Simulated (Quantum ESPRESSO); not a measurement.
# AlP (F-43m) in Quantum ESPRESSO: reference runs, part 2 of 2

Quantum ESPRESSO 7.5. Earlier steps stand in the parts before.

### 4 Single point, PBE, 19.03 Å³/atom

Contents of pw.in:

```
&CONTROL
  calculation = 'scf'
  prefix = 'pwscf'
  outdir = './tmp'
  pseudo_dir = './pseudo'
  tprnfor = .true.
  tstress = .true.
  disk_io = 'nowf'
/
&SYSTEM
  ibrav = 0
  nat = 2
  ntyp = 2
  ecutwfc = 55
  ecutrho = 440
  nbnd = 9
  occupations = 'smearing'
  smearing = 'fd'
  degauss = 0.00367493
/
&ELECTRONS
  conv_thr = 4d-10
  electron_maxstep = 120
  mixing_beta = 0.5
/
ATOMIC_SPECIES
P     30.9738 P.pbe-n-rrkjus_psl.1.0.0.UPF
Al    26.9815 Al.pbe-n-kjpaw_psl.1.0.0.UPF
CELL_PARAMETERS angstrom
   0.0000000000    2.6698619393    2.6698619393
   2.6698619393    0.0000000000    2.6698619393
   2.6698619393    2.6698619393    0.0000000000
ATOMIC_POSITIONS crystal
P      0.7500000000    0.7500000000    0.7500000000
Al     0.0000000000    0.0000000000    0.0000000000
K_POINTS automatic
8 8 8 0 0 0
```

Launch:

```sh
$ OMP_NUM_THREADS=1 pw.x -in pw.in > pw.out
```

It converged, with:

```yaml
Free_energy: -729.7110 eV
Pressure: 9.3 GPa
Band_gap_on_the_k_mesh: 1.44 eV, indirect (least direct gap 3.68 eV)
```

### 5 Single point, PBE, 19.44 Å³/atom

pw.in: that of step 4 with these lines changed.

```diff
@@ -29,5 +29,5 @@
 CELL_PARAMETERS angstrom
-   0.0000000000    2.6698619393    2.6698619393
-   2.6698619393    0.0000000000    2.6698619393
-   2.6698619393    2.6698619393    0.0000000000
+   0.0000000000    2.6886644034    2.6886644034
+   2.6886644034    0.0000000000    2.6886644034
+   2.6886644034    2.6886644034    0.0000000000
 ATOMIC_POSITIONS crystal
```

Potentials or basis: SSSP 1.3 efficiency PBE.

Launch:

```sh
$ OMP_NUM_THREADS=1 pw.x -in pw.in > pw.out
```

pw.out:

```text
This program is part of the open-source Quantum ESPRESSO suite
     for quantum simulation of materials; please cite
         "P. Giannozzi et al., J. Phys.:Condens. Matter 21 395502 (2009);
         "P. Giannozzi et al., J. Phys.:Condens. Matter 29 465901 (2017);
         "P. Giannozzi et al., J. Chem. Phys. 152 154105 (2020);
     in publications or presentations arising from this work. More details at

     file Al.pbe-n-kjpaw_psl.1.0.0.UPF: wavefunction(s)  3S 3P renormalized
     Message from routine setup:
     using ibrav=0 with symmetry is DISCOURAGED, use correct ibrav instead

     Subspace diagonalization in iterative solution of the eigenvalue problem:
     a serial algorithm will be used

     G-vector sticks info
     --------------------
     sticks:   dense  smooth     PW     G-vecs:    dense   smooth      PW
     Sum        1555     769    241                40821    14331    2445

     Using Slab Decomposition

     bravais-lattice index     =            0
     lattice parameter (alat)  =       7.1854  a.u.
     unit-cell volume          =     262.3230 (a.u.)^3
     number of atoms/cell      =            2
     number of atomic types    =            2
     number of electrons       =         8.00
     number of Kohn-Sham states=            9
     kinetic-energy cutoff     =      55.0000  Ry
     charge density cutoff     =     440.0000  Ry
     scf convergence threshold =      4.0E-10
     mixing beta               =       0.5000
     number of iterations used =            8  plain     mixing
     Exchange-correlation= SLA  PW   PBX  PBC
                           (   1   4   3   4   0   0   0)

     celldm(1)=   7.185392  celldm(2)=   0.000000  celldm(3)=   0.000000
     celldm(4)=   0.000000  celldm(5)=   0.000000  celldm(6)=   0.000000

     crystal axes: (cart. coord. in units of alat)
               a(1) = (   0.000000   0.707107   0.707107 )
               a(2) = (   0.707107   0.000000   0.707107 )
               a(3) = (   0.707107   0.707107   0.000000 )

     reciprocal axes: (cart. coord. in units 2 pi/alat)
               b(1) = ( -0.707107  0.707107  0.707107 )
               b(2) = (  0.707107 -0.707107  0.707107 )
               b(3) = (  0.707107  0.707107 -0.707107 )

     PseudoPot. # 1 for P  read from file:
     P.pbe-n-rrkjus_psl.1.0.0.UPF
     Pseudo is Ultrasoft + core correction, Zval =  5.0
     Generated using "atomic" code by A. Dal Corso  v.5.1
     Using radial grid of 1147 points,  6 beta functions with:
                l(1) =   0
                l(2) =   0
                l(3) =   1
                l(4) =   1
                l(5) =   2
                l(6) =   2
     Q(r) pseudized with 0 coefficients

     PseudoPot. # 2 for Al read from file:
     Al.pbe-n-kjpaw_psl.1.0.0.UPF
     Pseudo is Projector augmented-wave + core cor, Zval =  3.0
     Generated using "atomic" code by A. Dal Corso  v.5.1
     Shape of augmentation charge: PSQ
     Using radial grid of 1135 points,  6 beta functions with:
                l(1) =   0
                l(2) =   0
                l(3) =   1
                l(4) =   1
                l(5) =   2
                l(6) =   2
     Q(r) pseudized with 0 coefficients

     atomic species   valence    mass     pseudopotential
     P                 5.00    30.97380     P ( 1.00)
     Al                3.00    26.98150     Al( 1.00)

     24 Sym. Ops. (no inversion) found

   Cartesian axes

     site n.     atom                  positions (alat units)
         1        P      tau(   1) = (   1.0606602   1.0606602   1.0606602  )
         2        Al     tau(   2) = (   0.0000000   0.0000000   0.0000000  )

     number of k points=    29  Fermi-Dirac smearing, width (Ry)=  0.0037
                       cart. coord. in units 2pi/alat
        k(    1) = (   0.0000000   0.0000000   0.0000000), wk =   0.0039062
        k(    2) = (   0.0883883   0.0883883  -0.0883883), wk =   0.0312500
        k(    3) = (   0.1767767   0.1767767  -0.1767767), wk =   0.0312500
        k(    4) = (   0.2651650   0.2651650  -0.2651650), wk =   0.0312500
        k(    5) = (  -0.3535534  -0.3535534   0.3535534), wk =   0.0156250
        k(    6) = (   0.1767767   0.0000000   0.0000000), wk =   0.0234375
[... 21 lines left out ...]
        k(   28) = (  -0.7071068   0.1767767   0.0000000), wk =   0.0468750
        k(   29) = (  -0.7071068   0.3535534   0.0000000), wk =   0.0234375

     Dense  grid:    40821 G-vectors     FFT dimensions: (  48,  48,  48)

     Smooth grid:    14331 G-vectors     FFT dimensions: (  36,  36,  36)

     Initial potential from superposition of free atoms

     starting charge       7.9975, renormalised to       8.0000
     Starting wfcs are    8 randomized atomic wfcs +    1 random wfcs
     Checking if some PAW data can be deallocated...

     Self-consistent Calculation

     iteration #  1     ecut=    55.00 Ry     beta= 0.50
     Davidson diagonalization with overlap
     ethr =  1.00E-02,  avg # of iterations =  6.6

     total energy              =     -53.62322272 Ry
     estimated scf accuracy    <       0.09369702 Ry

     iteration #  2     ecut=    55.00 Ry     beta= 0.50
     Davidson diagonalization with overlap
     ethr =  1.17E-03,  avg # of iterations =  1.4
[... 36 lines left out ...]
     total energy              =     -53.63578757 Ry
     estimated scf accuracy    <       0.00000006 Ry

     iteration #  8     ecut=    55.00 Ry     beta= 0.50
     Davidson diagonalization with overlap
     ethr =  6.91E-10,  avg # of iterations =  1.4

     End of self-consistent calculation

          k = 0.0000 0.0000 0.0000 (  1807 PWs)   bands (ev):

    -6.3153   5.4601   5.4601   5.4601   9.1577  10.0846  10.0846  10.0846
    14.3240

          k = 0.0884 0.0884-0.0884 (  1829 PWs)   bands (ev):

    -6.1337   4.2204   5.3055   5.3055   9.4282  10.3801  10.3801  10.7648
    13.8258

          k = 0.1768 0.1768-0.1768 (  1820 PWs)   bands (ev):
[... 6 lines left out ...]
    -4.9228   0.4797   4.7577   4.7577   8.5851  10.4449  10.4449  13.8218
    15.2869

          k =-0.3536-0.3536 0.3536 (  1802 PWs)   bands (ev):

    -4.5199  -0.2775   4.6700   4.6700   8.4478  10.2872  10.2872  13.8646
    17.0920

          k = 0.1768 0.0000 0.0000 (  1824 PWs)   bands (ev):

    -6.0728   4.3620   4.9623   4.9623   9.4578  10.2169  10.9085  10.9085
    12.9178

          k = 0.2652 0.0884-0.0884 (  1813 PWs)   bands (ev):

    -5.6676   2.7972   4.5783   4.6630   9.2607  10.4762  11.2845  11.5120
    13.5316

          k = 0.3536 0.1768-0.1768 (  1824 PWs)   bands (ev):
[... 11 lines left out ...]
    -4.5918   0.2065   3.6598   4.6265   9.1823  10.3065  10.7999  13.9232
    14.8248

          k =-0.0884-0.2652 0.2652 (  1825 PWs)   bands (ev):

    -5.2511   1.6012   3.8054   4.9996   9.5837  10.6474  10.8340  12.4628
    13.0988

          k = 0.0000-0.1768 0.1768 (  1807 PWs)   bands (ev):

    -5.8400   3.2415   4.3983   5.3145   9.9628  10.2722  10.5341  11.6815
    12.8866

          k = 0.3536 0.0000 0.0000 (  1812 PWs)   bands (ev):

    -5.3816   2.5441   4.1086   4.1086   8.3307   9.5871  12.7109  12.7109
    13.8008

          k = 0.4419 0.0884-0.0884 (  1801 PWs)   bands (ev):

    -4.8281   1.4074   3.4791   3.8358   8.2049   9.4766  12.7484  13.1094
    15.9298

          k =-0.1768-0.5303 0.5303 (  1804 PWs)   bands (ev):

    -4.2424   0.4143   2.6774   3.8415   8.2346  10.8525  12.5890  12.6908
    16.6113

          k =-0.0884-0.4419 0.4419 (  1810 PWs)   bands (ev):

    -4.1478   0.2997   2.2232   4.1205   8.5877  11.7765  12.2679  13.3380
    14.7532

          k = 0.0000-0.3536 0.3536 (  1812 PWs)   bands (ev):

    -4.6583   1.0072   2.4934   4.5849   9.2851  11.6833  11.7716  12.3290
    13.1110

          k = 0.5303 0.0000 0.0000 (  1780 PWs)   bands (ev):

    -4.4115   0.8474   3.4827   3.4827   7.3548   8.3092  14.8752  14.8752
    16.4146

          k =-0.0884-0.6187 0.6187 (  1794 PWs)   bands (ev):

    -3.9605   0.2838   2.7423   3.4155   7.4478   8.7587  14.9888  15.0276
    17.1709

          k = 0.0000-0.5303 0.5303 (  1790 PWs)   bands (ev):

    -3.8397   0.3019   1.8541   3.6489   7.8534  10.6509  14.1033  14.4477
    15.1827

          k =-0.7071 0.0000 0.0000 (  1772 PWs)   bands (ev):

    -3.8088  -0.0067   3.2613   3.2613   6.9455   7.9119  16.9269  16.9270
    17.6775

          k = 0.3536 0.1768 0.0000 (  1816 PWs)   bands (ev):

    -5.1846   1.8941   3.4712   4.5085   9.3610  10.4383  10.9828  12.4298
    13.9880

          k =-0.2652-0.4419 0.6187 (  1808 PWs)   bands (ev):

    -4.5427   0.7176   2.8916   4.1019   9.4577  10.3510  11.6281  12.7162
    15.1506

          k =-0.1768-0.3536 0.5303 (  1800 PWs)   bands (ev):
[... 6 lines left out ...]
    -4.2965   0.7477   2.8345   3.3677   8.4416   9.4086  12.5067  14.8082
    15.9394

          k =-0.0884-0.4419 0.6187 (  1804 PWs)   bands (ev):

    -3.9051   0.3759   2.1105   3.1908   8.8483  10.7959  12.1203  14.0298
    15.2921

          k = 0.0000-0.3536 0.5303 (  1807 PWs)   bands (ev):

    -4.0404   0.5192   1.9475   3.5346   9.3294  11.1935  11.8589  13.5546
    14.8216

          k =-0.7071 0.1768 0.0000 (  1796 PWs)   bands (ev):

    -3.7807   0.1732   2.6768   2.8271   8.0751   9.0823  14.3282  14.7173
    17.0452

          k =-0.7071 0.3536 0.0000 (  1800 PWs)   bands (ev):

    -3.7518   0.4240   2.1124   2.4927   9.7892  11.6227  11.6308  11.9956
    17.1156

     the Fermi energy is     6.2120 ev

!    total energy              =     -53.63578758 Ry
     estimated scf accuracy    <          2.0E-10 Ry
     smearing contrib. (-TS)   =      -0.00000000 Ry
     internal energy E=F+TS    =     -53.63578758 Ry

     The total energy is F=E-TS. E is the sum of the following terms:
     one-electron contribution =       4.01425492 Ry
     hartree contribution      =       1.78445580 Ry
     xc contribution           =      -7.03796175 Ry
     ewald contribution        =     -17.70803766 Ry
     one-center paw contrib.   =     -34.68849889 Ry

     convergence has been achieved in   8 iterations

     Forces acting on atoms (cartesian axes, Ry/au):

     atom    1 type  1   force =    -0.00000000   -0.00000000    0.00000000
     atom    2 type  2   force =     0.00000000    0.00000000   -0.00000000

     Total force =     0.000000     Total SCF correction =     0.000000

     Computing stress (Cartesian axis) and pressure

          total   stress  (Ry/bohr**3)                   (kbar)     P=       69.30
   0.00047109   0.00000000  -0.00000000           69.30        0.00       -0.00
   0.00000000   0.00047109   0.00000000            0.00       69.30        0.00
  -0.00000000   0.00000000   0.00047109           -0.00        0.00       69.30

=------------------------------------------------------------------------------=
   JOB DONE.
=------------------------------------------------------------------------------=
```

What came out:

```yaml
Free_energy: -729.7521 eV
Pressure: 6.9 GPa
Band_gap_on_the_k_mesh: 1.49 eV, indirect (least direct gap 3.68 eV)
```

### 6 Single point, PBE, 19.84 Å³/atom

pw.in: that of step 5 with these lines changed.

```diff
@@ -29,5 +29,5 @@
 CELL_PARAMETERS angstrom
-   0.0000000000    2.6886644034    2.6886644034
-   2.6886644034    0.0000000000    2.6886644034
-   2.6886644034    2.6886644034    0.0000000000
+   0.0000000000    2.7072075025    2.7072075025
+   2.7072075025    0.0000000000    2.7072075025
+   2.7072075025    2.7072075025    0.0000000000
 ATOMIC_POSITIONS crystal
```

Potentials or basis: SSSP 1.3 efficiency PBE.

Launch:

```sh
$ OMP_NUM_THREADS=1 pw.x -in pw.in > pw.out
```

It converged, with:

```
Free energy            : -729.7815 eV
Pressure               : 4.7 GPa
Band gap on the k mesh : 1.53 eV, indirect (least direct gap 3.52 eV)
```

### 7 Single point, PBE, 20.25 Å³/atom

pw.in: that of step 6 with these lines changed.

```diff
@@ -29,5 +29,5 @@
 CELL_PARAMETERS angstrom
-   0.0000000000    2.7072075025    2.7072075025
-   2.7072075025    0.0000000000    2.7072075025
-   2.7072075025    2.7072075025    0.0000000000
+   0.0000000000    2.7255000000    2.7255000000
+   2.7255000000    0.0000000000    2.7255000000
+   2.7255000000    2.7255000000    0.0000000000
 ATOMIC_POSITIONS crystal
```

Launch:

```sh
$ OMP_NUM_THREADS=1 pw.x -in pw.in > pw.out
```

Results (log left out):

| Quantity | Value |
| --- | --- |
| Free energy | -729.8004 eV |
| Pressure | 2.8 GPa |
| Band gap on the k mesh | 1.57 eV, indirect (least direct gap 3.35 eV) |

### 8 Single point, PBE, 20.65 Å³/atom

pw.in: that of step 7 with these lines changed.

```diff
@@ -29,5 +29,5 @@
 CELL_PARAMETERS angstrom
-   0.0000000000    2.7255000000    2.7255000000
-   2.7255000000    0.0000000000    2.7255000000
-   2.7255000000    2.7255000000    0.0000000000
+   0.0000000000    2.7435501949    2.7435501949
+   2.7435501949    0.0000000000    2.7435501949
+   2.7435501949    2.7435501949    0.0000000000
 ATOMIC_POSITIONS crystal
```

Launch:

```sh
$ OMP_NUM_THREADS=1 pw.x -in pw.in > pw.out
```

The run converged. Its results:

| Quantity | Value |
| --- | --- |
| Free energy | -729.8097 eV |
| Pressure | 1.0 GPa |
| Band gap on the k mesh | 1.61 eV, indirect (least direct gap 3.18 eV) |

### 9 Single point, PBE, 21.06 Å³/atom

pw.in: that of step 8 with these lines changed.

```diff
@@ -29,5 +29,5 @@
 CELL_PARAMETERS angstrom
-   0.0000000000    2.7435501949    2.7435501949
-   2.7435501949    0.0000000000    2.7435501949
-   2.7435501949    2.7435501949    0.0000000000
+   0.0000000000    2.7613659551    2.7613659551
+   2.7613659551    0.0000000000    2.7613659551
+   2.7613659551    2.7613659551    0.0000000000
 ATOMIC_POSITIONS crystal
```

Potentials or basis: SSSP 1.3 efficiency PBE.

Launch:

```sh
$ OMP_NUM_THREADS=1 pw.x -in pw.in > pw.out
```

Results (log left out):

```
Free energy            : -729.8105 eV
Pressure               : -0.7 GPa
Band gap on the k mesh : 1.65 eV, indirect (least direct gap 3.01 eV)
```

### 10 Single point, PBE, 21.46 Å³/atom

pw.in: that of step 9 with these lines changed.

```diff
@@ -29,5 +29,5 @@
 CELL_PARAMETERS angstrom
-   0.0000000000    2.7613659551    2.7613659551
-   2.7613659551    0.0000000000    2.7613659551
-   2.7613659551    2.7613659551    0.0000000000
+   0.0000000000    2.7789547475    2.7789547475
+   2.7789547475    0.0000000000    2.7789547475
+   2.7789547475    2.7789547475    0.0000000000
 ATOMIC_POSITIONS crystal
```

Launch:

```sh
$ OMP_NUM_THREADS=1 pw.x -in pw.in > pw.out
```

It converged, with:

```yaml
Free_energy: -729.8034 eV
Pressure: -2.1 GPa
Band_gap_on_the_k_mesh: 1.68 eV, indirect (least direct gap 2.85 eV)
```

### 11 Equation of state, PBE

Potentials or basis: SSSP 1.3 efficiency PBE.

This step only gathers the single runs of the series.

Results:

```
Equilibrium volume                      : 20.89 Å³/atom
Bulk modulus                            : 83 GPa
Pressure derivative of the bulk modulus : 4.1
```

Energy against volume, from the lowest point:
```
volume (Å³/atom)  energy (meV/atom)
          19.031              49.73
          19.436              29.20
          19.841              14.50
          20.246               5.05
          20.651               0.37
          21.056               0.00
          21.461               3.52
```

### 12 Summary

```tsv
task	cell	gap on the mesh (eV)	pressure (GPa)
single point	as given	1.57	2.8
single point	atoms moved at random, drawn with an rms of 0.05 Å	1.39	2.9
equation of state	as given	-	-
```

Alike in all rows: level PBE; potentials or basis SSSP 1.3 efficiency PBE; no spin polarisation; k mesh 8 × 8 × 8; cutoff (eV) 748; smearing fermi-dirac 0.05 eV.

Total energies depend on the potentials used, so only differences within one code and one set of settings carry meaning.

### 13 Comparison with measurements

Step 2. Against the measured gap of AlP, 2.505 eV (indirect; 4.2 K; a printed reference work, data compilation), the calculated 1.57 eV is off by -0.93 eV. The value is that of PBE on a finite k mesh, which can miss the band edges, without temperature or zero-point motion. Semilocal functionals fall short of measured gaps as a rule.
